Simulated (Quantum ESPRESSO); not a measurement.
## GaSe under changes of volume

One of the cells (24.130 Å³/atom); the others are scaled copies at fixed shape and fractional positions:

```
Se Ga
1.0
     3.74200    0.00000    0.00000
    -1.87100    3.24067    0.00000
     0.00000    0.00000   15.91900
Se Ga
4 4
Direct
  0.66667 0.33333 0.40000
  0.33333 0.66667 0.90000
  0.66667 0.33333 0.10000
  0.33333 0.66667 0.60000
  0.66667 0.33333 0.82300
  0.33333 0.66667 0.32300
  0.66667 0.33333 0.67700
  0.33333 0.66667 0.17700
```

```yaml
Program: Quantum ESPRESSO 7.5
Functional: PBEsol
Potentials_or_basis: GBRV 1.5 PBEsol
Cutoff: 762 eV
Density_cutoff: 6095 eV
k_mesh: 6 × 6 × 1
Occupations: fermi-dirac, width 0.05 eV
Spin: no spin polarisation
```

| volume (Å³/atom) | energy over the lowest point (meV/atom) | pressure (GPa) | gap on the mesh (eV) |
| --- | --- | --- | --- |
| 22.683 | 20.63 | 4.6 | 1.05 |
| 23.165 | 9.29 | 2.9 | 1.12 |
| 23.648 | ? | ? | ? |
| 24.130 | 0.00 | 0.2 | 1.10 |
| 24.613 | 1.14 | -1.0 | 1.02 |
| 25.096 | 5.60 | -2.0 | 0.94 |
| 25.578 | 13.03 | -3.0 | 0.87 |

Task: What does the run at 23.648 Å³/atom give?

Result: Energy over the lowest point 2.57 meV/atom; pressure 1.5 GPa; gap on the mesh 1.17 eV.

Worked out: A Birch-Murnaghan fit of order 3 (a polynomial in V^(-2/3)) to the other rows has its minimum at 24.22 Å³/atom with B0 = V·E''(V) = 61 GPa and B' = 4.6 at fixed shape and positions, which overstates the stiffness. It gives 2.57 meV/atom at 23.648 Å³/atom, against the run's 2.57, and -dE/dV = 1.5 GPa, against 1.5. A parabola through the other rows of the gap, of slope -0.394 eV per unit of ln V there, gives 1.11 eV, against the run's 1.17.

Energies are extrapolated to zero smearing.

Caveats: an odd mesh through Γ misses points on the zone boundary, where band edges often lie; this functional lacks dispersion, which binds the layers, so the pressure and a relaxed spacing across them are unreliable. Spin-orbit coupling on Ga, Se is left out.

Timing: 7 timed runs behind this (PBEsol single point; inputs of 8 atoms) needed 71 to 81 s of wall time each (median 79 s), on 2 MPI ranks of Intel Xeon Platinum 8488C (Sapphire Rapids). Launch command: `OMP_NUM_THREADS=1 mpirun -n 2 pw.x -nk 2 -in pw.in > pw.out`. The hosts were shared with other jobs.
